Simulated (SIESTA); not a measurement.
# TaRu under changes of volume

One of the cells (16.110 Å³/atom); the others are scaled copies at fixed shape and fractional positions:

```
Ta Ru
1.0
     3.07322    0.00000    0.00000
     0.00000    3.07322    0.00000
     0.00000    0.00000    3.41144
Ta Ru
1 1
Direct
  0.50000 0.50000 0.50000
  0.00000 0.00000 0.00000
```

| Property | Result |
| --- | --- |
| Program | SIESTA 5.4.2 |
| Functional | PBE |
| Potentials or basis | PseudoDojo 0.4 standard (PBE files) |
| Basis | DZP (energy shift 0.003 Ry; two zetas on semicore shells) |
| Grid cutoff | 800 Ry |
| Energy shift | 0.003 Ry |
| k mesh | 9 × 9 × 8 |
| Occupations | fermi-dirac, width 0.05 eV |
| Spin | no spin polarisation |

```csv
volume (Å³/atom),energy over the lowest point (meV/atom),pressure (GPa)
14.846,90.96,24.9
15.162,49.15,17.7
15.478,20.90,11.1
16.110,0.00,-0.1
16.426,5.23,-4.9
16.742,?,?
```

Problem. What does the run at 16.742 Å³/atom give?

Solution. Energy over the lowest point 19.26 meV/atom; pressure -9.2 GPa.

Worked out: A Birch-Murnaghan fit of order 3 (a polynomial in V^(-2/3)) to the other rows has its minimum at 16.10 Å³/atom with B0 = V·E''(V) = 262 GPa and B' = 3.9 at fixed shape and positions, which overstates the stiffness. It gives 19.62 meV/atom at 16.742 Å³/atom, against the run's 19.26, and -dE/dV = -9.5 GPa, against -9.2.

Energies are extrapolated to zero smearing.

Caveats: short orbitals over semicore shells can move pressures by several GPa; the basis of atomic orbitals isn't converged, which shifts pressures, moduli and gaps.

Timing: 6 timed runs behind this (PBE single point; inputs of 2 atoms) took 2.3 to 4.6 min of wall time each (median 3.1 min), on one thread of AMD EPYC 7R43 (Zen 3). Launch command of the longest: `siesta TaRu.fdf > TaRu.out 2>&1`. The hosts were shared with other jobs.
